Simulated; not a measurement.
Al₃Ni₂: a sublattice moved along a line

Theory: DFT PBEsol, scalar-relativistic, plane waves, PAW. Settings: plane waves to 420 eV, k-mesh 12×12×10 (Γ-centred), Gaussian smearing 0.15 eV. No spin polarisation. A magnetic state may lie lower. Energies are free energies at this smearing, counted from the undisturbed cell; pressure is positive in compression.

The starting cell (relaxed at this level):

```yaml
crystal:
  lattice:
    - [4.00314, 0.00000, 0.00000]
    - [-2.00157, 3.46682, 0.00000]
    - [0.00000, 0.00000, 4.85946]
  atoms:
    - { symbol: Al, position: [0.00000, 0.00000, 0.00000] }
    - { symbol: Al, position: [0.33333, 0.66667, 0.64778] }
    - { symbol: Al, position: [0.66667, 0.33333, 0.35222] }
    - { symbol: Ni, position: [0.33333, 0.66667, 0.14557] }
    - { symbol: Ni, position: [0.66667, 0.33333, 0.85443] }
```

Every Al atom is moved by x along the Cartesian unit vector (0.000, 0.000, 1.000); the cell and all other atoms stay fixed. The cell is metallic on the mesh throughout.

| x (Å) | ΔE (meV/cell) | force along x on the moved atoms (eV/Å) | pressure (GPa) |
| --- | --- | --- | --- |
| -0.3000 | 823.5 | 5.96 | 5.4 |
| -0.1500 | 193.1 | 2.63 | 1.3 |
| 0.0000 | 0.0 | 0.00 | 0.0 |
| 0.0375 | 11.8 | -0.63 | 0.1 |
| 0.0750 | 47.5 | -1.27 | 0.3 |
| 0.1125 | 107.6 | -1.94 | 0.8 |
| 0.1875 | 305.3 | -3.37 | 2.1 |
| 0.2250 | 446.2 | -4.16 | 3.0 |
| 0.2625 | 618.0 | -5.02 | 4.1 |

By symmetry 0.3000 repeats -0.3000, -0.2250 repeats 0.2250, 0.1500 repeats -0.1500, -0.0750 repeats 0.0750 in energy, with the opposite slope along the path.

Run times: 9 of the runs behind this (PBEsol single point; inputs of 5 atoms) took 22 to 36 s of wall time each (median 29 s), on one thread of Arm Neoverse V2. Launch command: `dft run input.yaml --threads 1 --pin off --max-ram 2560MiB --backend cpu --events-out ev --progress --plain --runs-dir out`. The hosts were shared with other jobs. The program was a development build.
